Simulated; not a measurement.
**PbS: the effect of functional**

PbS:

```
CELL_PARAMETERS angstrom
4.00621 0.00000 0.00000
-2.00311 3.46948 0.00000
0.00000 0.00000 3.71084
ATOMIC_POSITIONS crystal
Pb 0.00000 0.00000 0.00000
S 0.66667 0.33333 0.50000
```

Measurements of this composition are mostly on another form, of space group No. 225.

The cell isn't the ideal one: volume scaled by 0.94.

Alike in all runs:

* Program: an electronic-structure code
* Task: single point
* Potentials or basis: all-electron LAPW, scalar-relativistic
* Cutoff: 178 eV (chosen from the basis error)
* Basis error allowed: 0.001 eV/atom
* k mesh: 8 × 8 × 7
* Occupations: fermi-dirac, width 0.05 eV
* Spin: no spin polarisation

```csv
functional,gap on the mesh (eV),pressure (GPa)
LDA,?,?
PBEsol,none,0.3
r2SCAN,0.06,2.6
```

Problem. What does the run with functional LDA give?

Solution. gap on the mesh none; pressure -1.5 GPa.

Caveats: spin-orbit coupling is left out, which as a rule narrows the gap of such compounds by several tenths of an eV (some runs); an odd mesh through Γ misses points on the zone boundary, where band edges often lie (some runs).

A gap of «none» marks a metal or a gap under the smearing width.

Runs at the PBE level aren't shown here.

Wall time of the runs with 2 atoms in the input: LDA single point, 14 s; r2SCAN single point, 19 s; PBEsol single point, 20 s. They ran on one thread of Intel Xeon at 2.7 GHz. Each time covers all that its run computed. The hosts were shared with other jobs. The program was a development build.
